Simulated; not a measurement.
**GdNiGe2 (Cmcm): the equilibrium volume**

Aim: the volume at which the pressure of GdNiGe2 (Cmcm) vanishes.

Computed with an electronic-structure code (DFT PBE, scalar-relativistic, plane waves, PAW, unless a step's input says otherwise).

1 further run of the same task is left out (set aside as unsound or not needed). Runs told in other sessions of the task aren't counted.

### 1 The system as given

It takes space group Cmcm (No. 63, orthorhombic). The conventional cell has a = 4.272 Å, b = 16.748 Å, c = 4.221 Å, α = 90.00°, β = 90.00°, γ = 90.00°. Ge (site symmetry m2m) is surrounded by 4 Ni at 2.40 to 2.42 Å. Ge (site symmetry m2m) is surrounded by 1 Ni at 2.34 Å and 2 Ge at 2.55 Å. Around Gd (site symmetry m2m) lie 10 Ge at 3.17 to 3.32 Å and 5 Ni at 3.25 to 3.50 Å. Ni (site symmetry m2m) is surrounded by 5 Ge at 2.34 to 2.42 Å.

As a file:

```
CELL_PARAMETERS angstrom
2.13623 -8.37402 0.00000
2.13623 8.37402 0.00000
0.00000 0.00000 4.22056
ATOMIC_POSITIONS crystal
Ge 0.75002 0.24998 0.75000
Ge 0.24998 0.75002 0.25000
Ge 0.95710 0.04290 0.25000
Ge 0.04290 0.95710 0.75000
Gd 0.39124 0.60876 0.75000
Gd 0.60876 0.39124 0.25000
Ni 0.81767 0.18233 0.25000
Ni 0.18233 0.81767 0.75000
```

Starting moments: Gd 7.00 μB.

### 2 At the starting volume (PBE, 4×4×4 mesh)

The input, input.yaml:

```yaml
crystal:
  lattice:
    - [2.1362282692, -8.3740246478, 0.0]
    - [2.1362282692, 8.3740246478, 0.0]
    - [0.0, 0.0, 4.2205616365]
  atoms:
    - { symbol: Ge, position: [0.7500197873, 0.2499802127, 0.75] }
    - { symbol: Ge, position: [0.2499802127, 0.7500197873, 0.25] }
    - { symbol: Ge, position: [0.957098884, 0.042901116, 0.25] }
    - { symbol: Ge, position: [0.042901116, 0.957098884, 0.75] }
    - { symbol: Gd, position: [0.3912422321, 0.6087577679, 0.75], spin: 7.0 }
    - { symbol: Gd, position: [0.6087577679, 0.3912422321, 0.25], spin: 7.0 }
    - { symbol: Ni, position: [0.8176737189, 0.1823262811, 0.25] }
    - { symbol: Ni, position: [0.1823262811, 0.8176737189, 0.75] }
basis:
  ecutwfc: 420
kpoints:
  mp_grid: { grid: [4, 4, 4] }
hamiltonian:
  xc: pbe
scf:
  occupations: { method: gaussian, width: 0.1 }
  lower_state_search: "off"
output:
  forces: true
  stress: true
  eigenvalues: true
  populations: true
  hubbard: { sites: [{ species: Gd, l: f }] }
magnetization:
  spin_polarized: true
```

On the command line:

```console
$ dft run input.yaml --threads 8 --pin off --max-ram 14336MiB --backend cpu --events-out ev --progress --plain --runs-dir out
```

The log of the run:

```text
Warning: RAYON_NUM_THREADS=8 ignored (pool sized by the plan → 8); use --threads N
basis.fft_grid_basis auto: the FFT boxes are laid along the combinations [[1, 1, 0], [0, 1, 0], [0, 0, 1]] of the cell's own vectors, 4.272, 8.642 and 4.221 Å long. The dense box has 30×60×30 points. Along the cell's own vectors, as sized, it would have 60×60×30, 2.00 times as many. Of the 8 symmetry operations that the crystal satisfies within crystal.symmetry.tolerance (time reversal apart; of a slab, those that keep its plane) the dense box along the cell's own vectors carries 8, and the one as laid loses 4 of those. basis.fft_grid_basis: typed keeps the cell's own vectors: state it where this run's energies or levels are differenced outside the engine with another run's, or held beside a run that keeps those vectors.
Gd: projections on atomic orbitals take those of the free atom [Kr 4d10] 4f7 5s2 5p6 5d1 6s2, of charge +0.00 (hamiltonian.pseudopotentials.projection_atoms); the dataset's partial waves leave at most 2.5e-4 of an orbital's norm unspanned inside its sphere
Engine: dft, aarch64-unknown-linux-gnu
Pseudopotentials: kind: paw
Pseudopotential: Ge, paw, valence charge 14, recommended cutoff 420 eV (normal), Ge.paw
Pseudopotential: Gd, paw, valence charge 18, recommended cutoff 420 eV (normal), Gd.paw
Pseudopotential: Ni, paw, valence charge 18, recommended cutoff 420 eV (normal), Ni.paw
Functional definition: PBE
  parameter kappa = 0.804
  parameter beta = 0.06672455060314922
  exchange = pbe_x(kappa = kappa, mu = beta*pi^2/3)
  correlation = pbe_c(beta = beta)
Crystal: 8 atoms, lattice volume = 151.002 Å³
Basis set: ecut = 420 eV, 2923 PW (Γ), FFT grids on a1+a2, a2, a3, exchange–correlation on 60×120×60 points (8 copies of the dense FFT grid, shifted against one another)
Bands: 86, of which v1, the nominal top of the filled ones, is band 64 counted from 1 (63 counted from 0)
Symmetry: 8 space group operations
Space group: Cmcm (ITA 63), of the structure as read, at distance tolerance 5.3e-5 Å
Magnetic group: BNS 63.457 (UNI 555), of the structure as read, at distance tolerance 5.3e-5 Å
k-points: 21 of 64
Non-local potential: Ge, projectors of the file, l = 0: 2, l = 1: 2, l = 2: 3, l = 3: 1
Non-local potential: Gd, projectors of the file, l = 0: 3, l = 1: 2, l = 2: 2, l = 3: 3
Non-local potential: Ni, projectors of the file, l = 0: 3, l = 1: 2, l = 2: 3, l = 3: 1
PAW form: soft (Blöchl's): semilocal exchange-correlation on the pseudo side does not see the compensation charge
PAW one-centre angular grid: Ge, 590 points (default); XC on 64 Gauss nodes
PAW one-centre angular grid: Gd, 590 points (default); XC on 64 Gauss nodes
PAW one-centre angular grid: Ni, 590 points (default); XC on 64 Gauss nodes
Initial density: superposition of atomic densities (chi_scale 0.1, normalization cell, long waves kept (reshape's long-wave potential 0.17 eV rms))
Starting moments: Σ|m| = 14 μB on 2 of 8 sites
Initial wavefunctions: pseudopotential atomic-orbital guess
Functional: x = pbe(κ = 0.804, μ = 0.2195149727645171), c = pbe(β = 0.06672455060314922)
SCF iter   1: F=—  HF=-47525.789092 eV  |F-HF|=—  |Δ(HF+E_count)|=         —  Δρ=1.65e-1 (↑1.65e-1 ↓8.59e-2)  dr2=4.52e1  dr2_m=1.68e1  M=12.255 μB ∫|m|=12.316 μB  β_m=0.14  ethr=3.10e-3  ⟨swp⟩=5.5  Hψ=11592  notcnv=0  defer=51
Mixer restart at iter 1: flushing history
preconditioner: auto → Kerker (q_TF=auto, 2.654 Å⁻¹)  [metal: Δε(μ)=0.003 eV  Ē_g=14.696 eV  σ=0.100 eV  W_gap=0.02  n_scr=44 (ndim 8)  ℏωp=31.4 eV  f_vac=0.000  D(μ)=38.73/eV (n_scr^D=846)]
spin=Collinear: Kerker preconditioning applied to the charge; magnetization (m = ρ↑ − ρ↓) channel mixes plain (no charge-response kernel on spin).
SCF iter   2: F=—  HF=-47526.722156 eV  |F-HF|=—  |Δ(HF+E_count)|=   9.33e-1  Δρ=1.86e-1 (↑1.33e-1 ↓1.86e-1)  dr2=8.19e0  dr2_m=3.41e1  M=14.454 μB ∫|m|=14.909 μB  β_m=0.32  ethr=3.10e-3  ⟨swp⟩=3.4  Hψ=6406  notcnv=0  defer=399
Mixer restart at iter 2: flushing history
SCF iter   3: F=—  HF=-47525.347961 eV  |F-HF|=—  |Δ(HF+E_count)|=    1.37e0  Δρ=1.31e-1 (↑9.14e-2 ↓1.31e-1)  dr2=4.42e0  dr2_m=1.66e1  M=14.304 μB ∫|m|=14.751 μB  β_m=0.63  ethr=3.10e-3  ⟨swp⟩=2.4  Hψ=6860  notcnv=0  defer=400
Mixer restart at iter 3: flushing history
SCF iter   4: F=—  HF=-47523.333025 eV  |F-HF|=—  |Δ(HF+E_count)|=    2.01e0  Δρ=4.55e-2 (↑3.58e-2 ↓4.55e-2)  dr2=2.10e0  dr2_m=2.05e0  M=13.844 μB ∫|m|=14.206 μB  β_m=1.00  ethr=3.10e-3  ⟨swp⟩=2.5  Hψ=6527  notcnv=0  defer=433
SCF iter   5: F=—  HF=-47524.604985 eV  |F-HF|=—  |Δ(HF+E_count)|=    1.27e0  Δρ=2.00e-2 (↑1.19e-2 ↓2.00e-2)  dr2=1.60e0  dr2_m=9.89e-2  M=13.926 μB ∫|m|=14.247 μB  β_m=1.00  ethr=1.64e-3  ⟨swp⟩=2.2  Hψ=4345  notcnv=0  defer=421
SCF iter   6: F=—  HF=-47526.765153 eV  |F-HF|=—  |Δ(HF+E_count)|=    2.16e0  Δρ=7.28e-3 (↑4.51e-3 ↓7.28e-3)  dr2=2.72e-1  dr2_m=3.99e-3  M=13.941 μB ∫|m|=14.248 μB  β_m=1.00  ethr=1.25e-3  ⟨swp⟩=2.6  Hψ=4967  notcnv=0  defer=421
SCF iter   7: F=—  HF=-47528.180139 eV  |F-HF|=—  |Δ(HF+E_count)|=    1.41e0  Δρ=4.49e-3 (↑3.99e-3 ↓4.49e-3)  dr2=1.87e-1  dr2_m=1.84e-4  M=13.949 μB ∫|m|=14.244 μB  β_m=0.30  ethr=2.12e-4  ⟨swp⟩=2.0  Hψ=6853  notcnv=0  defer=427
Mixer restart at iter 7: flushing history
spin-set hold released at iteration 7 (site moments contracting): the magnetisation degrees of freedom join the quasi-Newton model from the next iteration; the mixer history was flushed
SCF iter   8: F=—  HF=-47528.918663 eV  |F-HF|=—  |Δ(HF+E_count)|=   7.39e-1  Δρ=3.20e-3 (↑3.20e-3 ↓2.83e-3)  dr2=7.45e-2  dr2_m=7.81e-4  M=13.925 μB ∫|m|=14.214 μB  β_m=0.64  ethr=1.46e-4  ⟨swp⟩=2.0  Hψ=5003  notcnv=0  defer=427
SCF iter   9: F=—  HF=-47529.968805 eV  |F-HF|=—  |Δ(HF+E_count)|=    1.05e0  Δρ=2.61e-2 (↑2.50e-2 ↓2.61e-2)  dr2=3.06e0  dr2_m=8.32e-3  M=14.052 μB ∫|m|=14.329 μB  β_m=0.43  ethr=5.82e-5  ⟨swp⟩=3.2  Hψ=7457  notcnv=0  defer=426
SCF iter  10: F=—  HF=-47529.646032 eV  |F-HF|=—  |Δ(HF+E_count)|=   3.23e-1  Δρ=2.81e-3 (↑2.42e-3 ↓2.81e-3)  dr2=4.32e-2  dr2_m=4.85e-4  M=13.969 μB ∫|m|=14.266 μB  β_m=0.38  ethr=5.82e-5  ⟨swp⟩=2.9  Hψ=7243  notcnv=0  defer=443
SCF iter  11: F=—  HF=-47529.640969 eV  |F-HF|=—  |Δ(HF+E_count)|=   5.06e-3  Δρ=1.00e-3 (↑8.25e-4 ↓1.00e-3)  dr2=1.02e-2  dr2_m=1.65e-4  M=13.957 μB ∫|m|=14.247 μB  β_m=0.69  ethr=3.37e-5  ⟨swp⟩=1.8  Hψ=4256  notcnv=0  defer=441
SCF iter  12: F=—  HF=-47529.639321 eV  |F-HF|=—  |Δ(HF+E_count)|=   1.65e-3  Δρ=1.08e-3 (↑8.59e-4 ↓1.08e-3)  dr2=5.73e-3  dr2_m=2.12e-4  M=13.947 μB ∫|m|=14.235 μB  β_m=0.77  ethr=7.96e-6  ⟨swp⟩=2.0  Hψ=5075  notcnv=0  defer=441
SCF iter  13: F=—  HF=-47529.639222 eV  |F-HF|=—  |Δ(HF+E_count)|=   9.86e-5  Δρ=5.10e-4 (↑2.20e-4 ↓5.10e-4)  dr2=1.19e-3  dr2_m=5.45e-5  M=13.944 μB ∫|m|=14.229 μB  β_m=0.89  ethr=4.48e-6  ⟨swp⟩=1.8  Hψ=3489  notcnv=0  defer=441
SCF iter  14: F=—  HF=-47529.639135 eV  |F-HF|=—  |Δ(HF+E_count)|=   8.70e-5  Δρ=1.07e-4 (↑8.00e-5 ↓1.07e-4)  dr2=7.45e-5  dr2_m=5.26e-6  M=13.946 μB ∫|m|=14.232 μB  β_m=0.93  ethr=9.27e-7  ⟨swp⟩=2.1  Hψ=4796  notcnv=0  defer=441
SCF iter  15: F=—  HF=-47529.639140 eV  |F-HF|=—  |Δ(HF+E_count)|=   4.23e-6  Δρ=8.45e-5 (↑4.14e-5 ↓8.45e-5)  dr2=2.96e-5  dr2_m=1.65e-6  M=13.947 μB ∫|m|=14.233 μB  β_m=0.81  ethr=5.82e-8  ⟨swp⟩=2.0  Hψ=5004  notcnv=0  defer=441
SCF iter  16: F=—  HF=-47529.639131 eV  |F-HF|=—  |Δ(HF+E_count)|=   9.02e-6  Δρ=1.85e-5 (↑1.81e-5 ↓1.85e-5)  dr2=3.54e-6  dr2_m=2.70e-8  M=13.947 μB ∫|m|=14.233 μB  β_m=0.81  ethr=2.32e-8  ⟨swp⟩=2.0  Hψ=5416  notcnv=0  defer=441
SCF iter  17: F=—  HF=-47529.639130 eV  |F-HF|=—  |Δ(HF+E_count)|=   8.01e-7  Δρ=1.83e-5 (↑9.94e-6 ↓1.83e-5)  dr2=1.21e-6  dr2_m=1.04e-7  M=13.947 μB ∫|m|=14.233 μB  β_m=0.90  ethr=2.76e-9  ⟨swp⟩=2.0  Hψ=5445  notcnv=0  defer=441
SCF iter  18: F=-47529.639130 eV  HF=-47529.639130 eV  |F-HF|=3.22e-8  |Δ(HF+E_count)|=   5.78e-9  Δρ=2.63e-6 (↑2.63e-6 ↓2.36e-6)  dr2=5.79e-8  dr2_m=9.53e-10  M=13.947 μB ∫|m|=14.233 μB  ethr=7.81e-11  ⟨swp⟩=10.3  Hψ=18189  notcnv=0
SCF 1 converged in 18 iterations: F = -47529.639130 eV  dr2 = 5.79e-8
SCF converged after 18 iterations
Magnetization: 13.9468 μB (70.9734 up, 57.0266 down)
Absolute magnetization: 14.2397 μB (∫|ρ↑−ρ↓|, with the PAW one-centre terms)
Spin contamination: 0.1036 ħ² per cell (⟨S²⟩ above its minimum at these occupations)
Per-site moments (μB) at R_I (Å): [(-0.014921371569429154, 0.988033161558916), (-0.014921371569429055, 0.988033161558916), (-0.01516184637350961, 0.9632285594835621), (-0.015161846373509728, 0.9632285594835621), (6.952482758313192, 1.3077352199234094), (6.952482758313193, 1.3077352199234094), (-0.005066205372880342, 0.9632285594835621), (-0.00506620537288002, 0.9632285594835621)]
Free energy (F): -47529.639130 eV
Harris-Foulkes:  -47529.639130 eV  (|F-HF|=3.22e-8)
Internal energy: -47529.625987 eV  (E = F + TS)
E sigma→0 (E₀):  -47529.632559 eV
Entropy (-TS):   -0.013143 eV (-1.643 meV/atom)
Fermi energy:    13.508523 eV
--- Per-component energies (eV) ---
  E_band       = -1060.833845
  E_kinetic    = 1818.050644
  E_local      = -22294.253663  (includes V_loc(G=0)·N_el)
  E_nonlocal   = 3528.614772
  E_hartree    = 9695.760194
  E_xc         = -940.453794
  E_vxc        = -986.024185  (∫ρ·V_xc dr)
  E_paw        = -24243.158701  (= ΣΔE_a)
  E_vpaw       = -2518.753488  (= ΣTr[D̂ρ^β])
  E_aug_tail   = 0.002335  (compensation charges beyond the density's cutoff)
  E_ewald      = -15094.187774
  E_smearing   = -0.013143  (= −TS)
  E_closure    = 0.000000  (closes the sum)
  Σ components = -47529.639130   (vs F -47529.639130, Δ=0.00e0)
--- Forces (eV/Å), atoms counted from 1 ---
  atom   1  Ge     0.00000000     0.01458745     0.00000000
  atom   2  Ge     0.00000000    -0.01458745     0.00000000
  atom   3  Ge     0.00000000    -0.00629283     0.00000000
  atom   4  Ge     0.00000000     0.00629283     0.00000000
  atom   5  Gd     0.00000000     0.05290158     0.00000000
  atom   6  Gd     0.00000000    -0.05290158     0.00000000
  atom   7  Ni     0.00000000    -0.21820102     0.00000000
  atom   8  Ni     0.00000000     0.21820102     0.00000000
  max |Σ_I F_I| component: 0.00e0 eV/Å
--- Stress (GPa, compression-positive) ---
       -3.654673       0.000000       0.000000
        0.000000      -2.720833       0.000000
        0.000000       0.000000      -1.358697
  P = ⅓ Tr σ = -2.5781 GPa (-25.781 kbar)
--- Band table (eV; the first three rows and the last of 42) ---
  k-point 0 ↑: bands = ["-89.7178", "-89.7177", "-50.1330", "-50.1330", "-50.1327", "-50.1326", "-50.1112", "-50.1109", "-31.5804", "-31.5778", "-10.8761", "-10.8666", "-10.8369", "-10.7957", "-10.7856", "-10.7799", "-10.7793", "-10.7757", "-10.7635", "-10.7598", "-10.7521", "-10.7473", "-10.7330", "-10.7052", "-10.6879", "-10.6783", "-10.6666", "-10.6626", "-10.6448", "-10.6323", "-9.0944", "-9.0070", "-8.9805", "-8.9677", "-8.9406", "-8.9183", "1.9808", "3.1855", "6.1603", "7.0513", "8.8651", "8.8783", "8.9007", "8.9326", "8.9368", "8.9395", "8.9570", "8.9626", "8.9699", "8.9728", "8.9776", "8.9896", "8.9955", "9.0066", "9.4101", "9.5251", "9.5407", "10.3878", "10.8593", "11.2272", "11.2894", "11.3865", "11.4154", "11.6474", "11.7586", "12.0251", "12.3629", "12.4328", "12.6842", "13.2857", "13.5368", "13.6082", "14.9489", "15.5643", "15.8662", "15.9593", "16.1097", "16.1388", "16.1416", "16.1517", "16.4777", "17.6712", "17.7275", "17.7356", "17.9941", "18.3118"]
  k-point 1 ↑: bands = ["-89.7178", "-89.7177", "-50.1330", "-50.1329", "-50.1327", "-50.1326", "-50.1112", "-50.1110", "-31.5788", "-31.5770", "-10.8560", "-10.8546", "-10.8462", "-10.8044", "-10.7936", "-10.7807", "-10.7772", "-10.7632", "-10.7562", "-10.7547", "-10.7545", "-10.7517", "-10.7399", "-10.7143", "-10.7131", "-10.6784", "-10.6634", "-10.6575", "-10.6449", "-10.6275", "-9.0751", "-9.0194", "-8.9780", "-8.9712", "-8.9687", "-8.9626", "2.5056", "3.6171", "5.8436", "6.2329", "8.4073", "8.9095", "8.9111", "8.9271", "8.9392", "8.9506", "8.9642", "8.9705", "8.9772", "8.9805", "8.9813", "8.9833", "8.9839", "8.9992", "9.0394", "9.7627", "9.9173", "10.3752", "10.5944", "10.8525", "11.0298", "11.2248", "11.3224", "11.6936", "11.8564", "11.9831", "12.2045", "12.3641", "12.8624", "13.3039", "13.9709", "14.3613", "14.9150", "14.9569", "15.0826", "15.4132", "15.4504", "16.4043", "16.5190", "16.7006", "16.7458", "17.2073", "18.1580", "18.3121", "18.6717", "18.7648"]
  k-point 2 ↑: bands = ["-89.7177", "-89.7177", "-50.1329", "-50.1329", "-50.1328", "-50.1328", "-50.1112", "-50.1112", "-31.5767", "-31.5767", "-10.8300", "-10.8300", "-10.8279", "-10.8279", "-10.8063", "-10.8063", "-10.7693", "-10.7693", "-10.7676", "-10.7676", "-10.7460", "-10.7460", "-10.7323", "-10.7323", "-10.6950", "-10.6950", "-10.6547", "-10.6547", "-10.6381", "-10.6381", "-9.0487", "-9.0487", "-9.0117", "-9.0117", "-8.9597", "-8.9597", "3.9443", "3.9443", "4.8692", "4.8692", "8.8763", "8.8763", "8.9325", "8.9325", "8.9456", "8.9456", "8.9672", "8.9672", "8.9749", "8.9749", "8.9987", "8.9987", "9.0129", "9.0129", "9.2835", "9.2835", "10.3779", "10.3779", "10.4448", "10.4448", "11.2801", "11.2801", "11.3674", "11.3674", "11.4536", "11.4536", "12.3472", "12.3472", "13.2617", "13.2617", "13.7863", "13.7863", "14.9461", "14.9461", "15.2136", "15.2136", "15.5756", "15.5756", "16.9679", "16.9679", "17.1016", "17.1016", "17.9036", "17.9036", "19.7218", "19.7218"]
  k-point 20 ↓: bands = ["-89.7178", "-89.7178", "-50.1509", "-50.1509", "-50.1224", "-50.1224", "-50.1045", "-50.1045", "-28.5148", "-28.5148", "-10.8338", "-10.8338", "-10.8300", "-10.8300", "-10.8097", "-10.8097", "-10.7726", "-10.7726", "-10.7706", "-10.7706", "-10.7475", "-10.7475", "-10.7376", "-10.7376", "-10.6987", "-10.6987", "-10.6597", "-10.6597", "-10.6418", "-10.6418", "-6.8715", "-6.8715", "-6.7925", "-6.7925", "-6.7246", "-6.7246", "4.0542", "4.0542", "4.7772", "4.7772", "9.7121", "9.7121", "10.3436", "10.3436", "10.4438", "10.4438", "11.0338", "11.0338", "11.5060", "11.5060", "11.5198", "11.5198", "12.3612", "12.3612", "12.4703", "12.4703", "13.8119", "13.8119", "14.0085", "14.0085", "14.0935", "14.0935", "14.1463", "14.1463", "14.1638", "14.1638", "14.1860", "14.1860", "14.2079", "14.2079", "14.6198", "14.6198", "14.7434", "14.7434", "16.2793", "16.2793", "17.1214", "17.1214", "17.8123", "17.8123", "17.8959", "17.8959", "18.7780", "18.7780", "19.1210", "19.1210"]
--- Löwdin populations: 8 sites ---
  site symbol       q [e]    m [muB]
     0     Ge     14.3379    -0.0367
     1     Ge     14.3379    -0.0367
     2     Ge     14.3029    -0.0410
     3     Ge     14.3029    -0.0410
     4     Gd     17.6631     7.0630
     5     Gd     17.6631     7.0630
     6     Ni     17.4692    -0.0054
     7     Ni     17.4692    -0.0054
  spilling = 0.003546 (of n_electrons = 128.000000)
--- Occupation matrices: 2 shells (Löwdin-built; ε = 2.00e-2, provisional) ---
  Gd4 f_4F: site group C2v (mm2)
  Gd4 f_4F up     Tr n = 6.9946  λ = 0.999 0.999 0.999 0.999 0.999 1.000 1.000  [7× z3 0.14 A1(0.29)]
  Gd4 f_4F dn     Tr n = 0.1515  λ = 0.006 0.010 0.018 0.023 0.025 0.029 0.040  [7× z3 0.14 A1(0.29)]
  Gd5 f_4F: site group C2v (mm2)
  Gd5 f_4F up     Tr n = 6.9946  λ = 0.999 0.999 0.999 0.999 0.999 1.000 1.000  [7× z3 0.14 A1(0.29)]
  Gd5 f_4F dn     Tr n = 0.1515  λ = 0.006 0.010 0.018 0.023 0.025 0.029 0.040  [7× z3 0.14 A1(0.29)]
  Tr n, λ and their labels are of the run-group-symmetrised matrices; stabiliser: 8 of 16 elements of G0×{1,Θ} (closed), max defect 8.8e-16 at τ = 4.2e-3
```

It took 11 s on 8 threads of Arm Neoverse V2, shared host; peak memory 1.2 GiB.

Result: volume 18.875 Å³/atom, pressure -2.58 GPa, a metal on this mesh, spin moments in the atoms' spheres Gd 6.95 μB.

[end of part 1 of 2]
